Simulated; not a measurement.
**Na₂Ti₂Sb₂O: relaxation**

input.yaml:

```yaml
crystal:
  lattice:
    - [0.0, 4.152392, 0.0]
    - [4.152392, 0.0, 0.0]
    - [2.076196, 2.076196, -8.278548]
  atoms:
    - { symbol: Sb, position: [0.12149, 0.12149, 0.75702] }
    - { symbol: Sb, position: [0.87851, 0.87851, 0.24298] }
    - { symbol: Na, position: [0.3188, 0.3188, 0.3624] }
    - { symbol: Na, position: [0.6812, 0.6812, 0.6376] }
    - { symbol: Ti, position: [0.5, 0.0, 0.0] }
    - { symbol: Ti, position: [0.0, 0.5, 0.0] }
    - { symbol: O, position: [0.5, 0.5, 0.0] }
  symmetry: { tolerance: 0.0003 }
kpoints:
  mp_grid: { grid: [6, 6, 6], shift: [0, 0, 0] }
magnetization:
  spin_polarized: false
scf:
  occupations: { method: fermi_dirac }
  lower_state_search: "off"
hamiltonian:
  pseudopotentials: { kind: paw }
  xc: pbe
basis:
  ecutwfc: 420
  fft_grid_basis: typed
relax:
  max_steps: 60
  cell: { p_target: 0.0 }
  f_tol: 0.03
output:
  forces: true
  stress: true
  eigenvalues: true
  bader: true
  populations: true
  elf: true
  write_potential: true
  volumetric_format: npy
  dos:
    e_range: [-12, 8]
    de: 0.05
    projected: { site_lists: { Na: [Na], O: [O], Sb: [Sb], Ti: [Ti] } }
  write_density: true
checkpoint:
  read: saved_state
```

The command:

```bash
dft run input.yaml --threads 2 --pin off --max-ram 3584MiB --backend cpu --events-out ev --progress --plain --runs-dir out
```

Origin of the cell: a database entry, scaled a little.

The smearing width isn't typed, so it takes its default of 0.1 eV.

The saved state is a converged single point of the same cell.

Steps («new basis» is an SCF on plane waves selected anew at the same cell):

```
step  ΔF (meV/atom)  max force component (eV/Å)  P (GPa)  volume (Å³)  SCF iterations   step was
   1            0.0                       0.081     0.70       142.74               5   accepted
   2           -0.5                       0.192    -0.39       144.65               5   accepted
   3           -1.3                       0.020    -0.20       145.12               4   accepted
   4           -1.4                       0.010    -0.03       144.99               5   accepted
   5           -1.5                       0.001     0.00       144.93               5   accepted
   6           -1.7                       0.001     0.02       144.93               6  new basis
```

Step 1, with forces in eV/Å:

```xyz
7
Lattice="0.000 4.152 0.000 4.152 0.000 0.000 2.076 2.076 -8.279" Properties=species:S:1:pos:R:3:forces:R:3 pbc="T T T" step=1
Sb    2.076    2.076   -6.267    0.000    0.000    0.081
Sb    4.152    4.152   -2.012    0.000    0.000   -0.081
Na    2.076    2.076   -3.000    0.000    0.000   -0.054
Na    4.152    4.152   -5.278    0.000    0.000    0.054
Ti    0.000    2.076    0.000    0.000    0.000    0.000
Ti    2.076    0.000    0.000    0.000    0.000    0.000
O     2.076    2.076    0.000    0.000    0.000    0.000
```

Step 2, with forces in eV/Å:

```xyz
7
Lattice="0.000 4.155 0.000 4.155 0.000 0.000 2.077 2.077 -8.380" Properties=species:S:1:pos:R:3:forces:R:3 pbc="T T T" step=2
Sb    2.077    2.077   -6.331    0.000    0.000   -0.192
Sb    4.155    4.155   -2.050    0.000    0.000    0.192
Na    2.077    2.077   -3.049    0.000    0.000   -0.030
Na    4.155    4.155   -5.331    0.000    0.000    0.030
Ti    0.000    2.077    0.000    0.000    0.000    0.000
Ti    2.077    0.000    0.000    0.000    0.000    0.000
O     2.077    2.077    0.000    0.000    0.000    0.000
```

Step 3, with forces in eV/Å:

```xyz
7
Lattice="0.000 4.152 0.000 4.152 0.000 0.000 2.076 2.076 -8.416" Properties=species:S:1:pos:R:3:forces:R:3 pbc="T T T" step=3
Sb    2.076    2.076   -6.384    0.000    0.000   -0.014
Sb    4.152    4.152   -2.032    0.000    0.000    0.014
Na    2.076    2.076   -3.073    0.000    0.000   -0.020
Na    4.152    4.152   -5.344    0.000    0.000    0.020
Ti    0.000    2.076    0.000    0.000    0.000    0.000
Ti    2.076    0.000    0.000    0.000    0.000    0.000
O     2.076    2.076    0.000    0.000    0.000    0.000
```

Step 6, with forces in eV/Å:

```xyz
7
Lattice="0.000 4.141 0.000 4.141 0.000 0.000 2.071 2.071 -8.450" Properties=species:S:1:pos:R:3:forces:R:3 pbc="T T T" step=6
Sb    2.071    2.071   -6.415    0.000    0.000    0.001
Sb    4.141    4.141   -2.035    0.000    0.000   -0.001
Na    2.071    2.071   -3.104    0.000    0.000   -0.001
Na    4.141    4.141   -5.347    0.000    0.000    0.001
Ti    0.000    2.071    0.000    0.000    0.000    0.000
Ti    2.071    0.000    0.000    0.000    0.000    0.000
O     2.071    2.071    0.000    0.000    0.000    0.000
```

```
Free energy lowered by                                                                 : 1.7 meV/atom
Volume change                                                                          : 1.53 %
Final pressure                                                                         : 0.02 GPa
Relaxation steps listed                                                                : 6
Formation energy (elements under the same functional, gases as molecules, uncorrected) : -1.086 eV/atom
```

Caveats: no moments, though an odd count or open d shells may carry them; no spin-orbit coupling, though heavy elements are present; the relaxation held the start's symmetry, so the end may be a saddle point.

Time: 62 s on 2 threads of Arm Neoverse V2 (shared host), peak memory 0.55 GiB, from a saved density.
